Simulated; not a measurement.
This script for an equation of state with a fit of BaTiO₃, space group P4mm with the Python package of the program (0.2.0) holds a mistake.

The script, `eos_batio3.py`:
```python
import dft as az
import numpy as np
from pymatgen.analysis.eos import EOS

VECTORS = np.array([
    [3.9998, 0.0, 0.0],
    [0.0, 3.9998, 0.0],
    [0.0, 0.0, 4.018],
])
SITES = [
    ("Ba", [0.0, 0.0, 0.0]),
    ("Ti", [0.5, 0.5, 0.49]),
    ("O", [0.5, 0.5, 0.019]),
    ("O", [0.5, 0.0, 0.517]),
    ("O", [0.0, 0.5, 0.517]),
]


def on_lattice(cell):
    crystal = az.Crystal(lattice=az.Lattice.of(cell))
    for symbol, position in SITES:
        crystal = crystal.atom(symbol, position)
    return crystal

volumes, energies = [], []
for scale in np.linspace(0.92, 1.08, 7):
    cell = VECTORS * scale ** (1 / 3)
    calc = (
        on_lattice(cell)
        .functional("pbe")
        .basis(420)
        .occupations("fixed")
        .scf(tolerance=1e-10)
        .kpoints(6, 6, 6)
    )
    report = calc.run().report
    volumes.append(abs(np.linalg.det(cell)) / len(SITES))
    energies.append(report["free_energy_ev"] / len(SITES))
    print(f"V = {volumes[-1]:8.4f} A^3/atom  F = {energies[-1]:.5f} eV/atom")

for form in ["vinet", "murnaghan", "pourier_tarantola"]:
    fit = EOS(eos_name=form).fit(volumes, energies)
    print(f"{form:18s} V0 {fit.v0:8.4f} A^3/atom  B0 {fit.b0_GPa:7.1f} GPa  B1 {fit.b1:5.2f}")
```

`python eos_batio3.py` gives:
```text
Traceback (most recent call last):
  File "eos_batio3.py", line 30, in <module>
    .functional("pbe")
     ^^^^^^^^^^
AttributeError: 'Crystal' object has no attribute 'functional'
```

Find the fault and give the corrected script.

The fault: settings are called on the crystal, without .calculation(). The correction:

```diff
--- before
+++ after
@@ -28,3 +28,3 @@
     calc = (
-        on_lattice(cell)
+        on_lattice(cell).calculation()
         .functional("pbe")
```

With that change:

`python eos_batio3.py` gives:
```text
V =  11.8278 A^3/atom  F = -2031.84865 eV/atom
V =  12.1706 A^3/atom  F = -2031.88356 eV/atom
V =  12.5135 A^3/atom  F = -2031.90529 eV/atom
V =  12.8563 A^3/atom  F = -2031.91564 eV/atom
V =  13.1991 A^3/atom  F = -2031.91611 eV/atom
V =  13.5420 A^3/atom  F = -2031.90800 eV/atom
V =  13.8848 A^3/atom  F = -2031.89264 eV/atom
vinet              V0  13.0432 A^3/atom  B0   161.7 GPa  B1  4.56
murnaghan          V0  13.0440 A^3/atom  B0   161.2 GPa  B1  4.43
pourier_tarantola  V0  13.0428 A^3/atom  B0   161.9 GPa  B1  4.61
```

Notes:
- Total energies depend on the potentials; only differences at equal settings carry meaning.
- No spin polarisation was allowed.
- Shape and fractional positions are held along the curve, so the bulk modulus is an upper value where they are free to relax.
- Of the deposited cell: the entry's cell lengths or inner coordinates differ somewhat from later room-temperature determinations.
- The starting cell is as deposited in a crystallographic database; the results hold for this polymorph, which needn't be the stable one.
- Run time: 56 s on 1 thread of Arm Neoverse V1 (shared host), peak memory 0.52 GiB.
